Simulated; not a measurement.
# Kick test of a cell of FeSi2

It was relaxed at this level from a cell as deposited in COD.

Level of theory: DFT PBE, scalar-relativistic, plane waves, PAW. Cutoff 420 eV; k points 18×18×10 on the computed 3-atom cell (Γ-centred); Gaussian smearing, width 0.10 eV; collinear spin from starting moments 0.2 0.0 0.0 μB.

The cell below (3 atoms, space group P4/mmm (No. 123)) is relaxed within its symmetry.

```
CELL_PARAMETERS angstrom
2.70320 0.00000 0.00000
0.00000 2.70320 0.00000
0.00000 0.00000 5.13861
ATOMIC_POSITIONS crystal
Fe 0.00000 0.00000 0.00000
Si 0.50000 0.50000 0.27240
Si 0.50000 0.50000 0.72760
```

For the test a repeat of it with 6 atoms (edges 2.70, 5.14, 5.41 Å) was strained at random (σ = 1.5 % a component), the atoms were moved at random (σ = 0.10 Å), and all was relaxed again on a coarse 8×4×4 mesh (in the run’s order of axes) with 0.20 eV smearing, with no symmetry imposed.

Question: Does it come back?

Answer: It returns, within 1 meV/atom of the unmoved cell on that mesh and with the same symmetry when read at 0.1 Å. No instability shows in this cell; modes of other wave vectors, which need another repeat, aren't tested.

Wall times, where recorded: PBE single point (6 atoms), 5.4 s; PBE cell relaxation (2 runs, 3 to 6 atoms), 1.9 to 2.5 min each. They ran on one thread of Intel Xeon Platinum 8259CL (Skylake/Cascade Lake). This isn't a like-for-like benchmark. The hosts were shared with other jobs. The program was a development build.
